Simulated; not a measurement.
Runs of the program on Bi. Symmetry: Im-3m, No. 229, cubic system. The conventional cell has a = 3.963 Å, b = 3.963 Å, c = 3.963 Å, α = 90.00°, β = 90.00°, γ = 90.00°. Bi (site symmetry m-3m) is surrounded by 8 Bi at 3.43 Å. This isn't the form of Bi at room conditions, which is rhombohedral.

```csv
task,level,potentials or basis,spin,cell,k mesh,cutoff (eV),smearing,gap on the mesh (eV),pressure (GPa),relaxed volume (Å³/atom)
band structure,LDA,"all-electron LAPW, relativistic spinors","SOC, no magnetisation",as given,7 × 7 × 7,160,fermi-dirac 0.05 eV,-,-1.6,-
relaxation of cell and atoms,revPBE,"all-electron LAPW, scalar-relativistic",off,relaxed,9 × 9 × 9,-,fermi-dirac 0.05 eV,-,0.0,32.25
elastic constants,PBEsol,"all-electron LAPW, scalar-relativistic",off,as given,7 × 7 × 7,173,fermi-dirac 0.05 eV,none,-1.0,-
relaxation of cell and atoms,revPBE+D3(BJ),"all-electron LAPW, scalar-relativistic",off,relaxed,9 × 9 × 9,-,fermi-dirac 0.05 eV,-,0.0,(a)
relaxation of cell and atoms,PBEsol,"all-electron LAPW, scalar-relativistic",off,relaxed to 20 GPa,9 × 9 × 9,-,fermi-dirac 0.05 eV,-,20.0,-
relaxation of cell and atoms,LDA,"all-electron LAPW, scalar-relativistic",off,relaxed,9 × 9 × 9,-,fermi-dirac 0.05 eV,-,0.0,29.36
relaxation of cell and atoms,PBEsol,"all-electron LAPW, scalar-relativistic",off,relaxed,9 × 9 × 9,-,fermi-dirac 0.05 eV,-,0.0,30.07
band structure,PBEsol,"all-electron LAPW, relativistic spinors","SOC, no magnetisation",as given,7 × 7 × 7,160,fermi-dirac 0.05 eV,-,-0.3,-
single point,RPBE,"all-electron LAPW, scalar-relativistic",off,as given,9 × 9 × 9,159,gaussian 0.1 eV,none,2.3,-
relaxation of cell and atoms,PBEsol,"all-electron LAPW, scalar-relativistic",off,relaxed to 10 GPa,9 × 9 × 9,-,fermi-dirac 0.05 eV,-,10.0,-
relaxation of cell and atoms,PBEsol+D4,"all-electron LAPW, scalar-relativistic",off,relaxed,9 × 9 × 9,-,fermi-dirac 0.05 eV,-,0.0,(b)
relaxation of cell and atoms,PBEsol,"all-electron LAPW, scalar-relativistic",off,relaxed to 5 GPa,9 × 9 × 9,-,fermi-dirac 0.05 eV,-,5.0,-
```

Alike in all rows: basis error allowed 0.001 eV/atom.

**Question.** Estimate the missing entries.

**Answer.** (a) 29.56; (b) 29.18.

Caveats: spin-orbit coupling is left out, which moves the levels of the heavy elements (some runs); the k mesh is thin for a metal, which can move the energy by tens of meV per atom (some runs); the volume moved by over 15 % (some runs); a metal's response needs a denser mesh (some runs); the elastic tensor has a negative eigenvalue, so either the cell is unstable as it stands or the mesh is too thin (some runs).

A k mesh can miss the band edges, and rows without SOC leave out spin-orbit coupling on Bi.

A gap of «none» marks a metal or a gap under the smearing width.

Runs at the PBE level aren't shown here.

Timing: 12 timed runs behind this needed 3.9 to 45 s of wall time each (median 15 s), on one thread of Arm Neoverse N1 or Arm Neoverse V1. Of these: RPBE single point, 3.9 s; PBEsol cell relaxation (4 runs), 11 to 14 s each; revPBE cell relaxation, 16 s; PBEsol+D4 cell relaxation, 20 s; PBEsol elastic-constant run, 34 s; PBEsol band structure with spin-orbit coupling, 45 s. Launch command: `dft run input.yaml --threads 1 --pin off --max-ram 3072MiB --backend cpu --events-out ev --progress --plain --runs-dir out`. The times give a sense of scale, and aren't a controlled comparison. The hosts were shared, and the program was a development build.
